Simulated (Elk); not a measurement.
# TiFe: Fourier components of the all-electron density

```
CELL_PARAMETERS angstrom
2.93868 0.00000 0.00000
0.00000 2.93868 0.00000
0.00000 0.00000 2.93868
ATOMIC_POSITIONS crystal
Ti 0.00000 0.00000 0.00000
Fe 0.50000 0.50000 0.50000
```

Atom numbers follow the list: Ti1, Fe2.

The conventional cell has a = 2.939 Å, b = 2.939 Å, c = 2.939 Å, α = 90.00°, β = 90.00°, γ = 90.00°. Around Ti (atom 1) lie 8 Fe at 2.54 Å. Fe (atom 2) has 8 Ti at 2.54 Å as nearest neighbours.

The cell is the one relaxed in the Materials Project (mp-305), not relaxed further here; entries there can be hypothetical.

Spin polarisation is left out, and whether a magnetic state lies lower isn't shown here.

The calculation used DFT, PBE, all-electron APW+lo, Dirac cores, scalar-relativistic bands (Elk 11.2.3 with local patches).

Settings: a Γ-centred 10×10×10 k mesh, Fermi–Dirac smearing of 0.0272 eV, R·Kmax = 8 on the mean sphere radius, lmax = 10, no spin polarisation; no run of a second program bears this one out, and levels, gaps and moments can depend on Elk's basis and start.

|F| is in electrons for the cell listed above (2 atoms), for atoms at rest (no thermal factor, no anomalous dispersion); h k l refer to that cell's reciprocal vectors, one member of each set of equal d and |F|.

| h k l | count | d (Å) | sin θ/λ (1/Å) | F modulus (e) |
| --- | --- | --- | --- | --- |
| 1 0 0 | 6 | 2.9387 | 0.170 | ? |
| 0 1 -1 | 12 | 2.0780 | 0.241 | 33.19 |
| 1 1 -1 | 8 | 1.6966 | 0.295 | 3.48 |
| 2 0 0 | 6 | 1.4693 | 0.340 | ? |
| 1 0 2 | 24 | 1.3142 | 0.380 | 3.02 |
| 1 1 2 | 24 | 1.1997 | 0.417 | 23.97 |
| 0 2 -2 | 12 | 1.0390 | 0.481 | ? |
| 1 2 -2 | 24 | 0.9796 | 0.510 | 2.32 |
| 0 3 0 | 6 | 0.9796 | 0.510 | 2.16 |
| 3 0 -1 | 24 | 0.9293 | 0.538 | 19.37 |
| 3 1 1 | 24 | 0.8860 | 0.564 | 1.93 |
| 2 -2 2 | 8 | 0.8483 | 0.589 | 18.17 |
| 2 3 0 | 24 | 0.8150 | 0.613 | 1.69 |
| 1 -2 -3 | 48 | 0.7854 | 0.637 | 17.01 |
| 0 4 0 | 6 | 0.7347 | 0.681 | 15.94 |
| 2 -2 -3 | 24 | 0.7127 | 0.702 | 1.35 |
| 4 0 1 | 24 | 0.7127 | 0.702 | 1.19 |
| 4 1 -1 | 24 | 0.6927 | 0.722 | 15.33 |
| 3 3 0 | 12 | 0.6927 | 0.722 | 15.46 |
| 3 3 1 | 24 | 0.6742 | 0.742 | 1.19 |
| 2 4 0 | 24 | 0.6571 | 0.761 | 14.81 |
| 2 4 -1 | 48 | 0.6413 | 0.780 | 1.03 |
| 2 -3 3 | 24 | 0.6265 | 0.798 | 14.45 |
| 2 -4 -2 | 24 | 0.5999 | 0.834 | 13.97 |
| 3 4 0 | 24 | 0.5877 | 0.851 | 0.91 |
| 5 0 0 | 6 | 0.5877 | 0.851 | 0.77 |
| 3 -4 -1 | 48 | 0.5763 | 0.868 | 13.60 |
| 5 0 -1 | 24 | 0.5763 | 0.868 | 13.43 |

**Question.** Fill in the row 0 2 -2.

**Answer.** |F| = 21.38 e.

**Question.** Fill in the row 2 0 0.

**Answer.** |F| = 27.49 e.

**Question.** Fill in the row 1 0 0.

**Answer.** |F| = 4.29 e.

**Question.** What is F(000)?

**Answer.** The number of electrons in the cell, 48.

The Elk run behind this (2 atoms in its input) needed 36 s on one thread (processor not recorded).
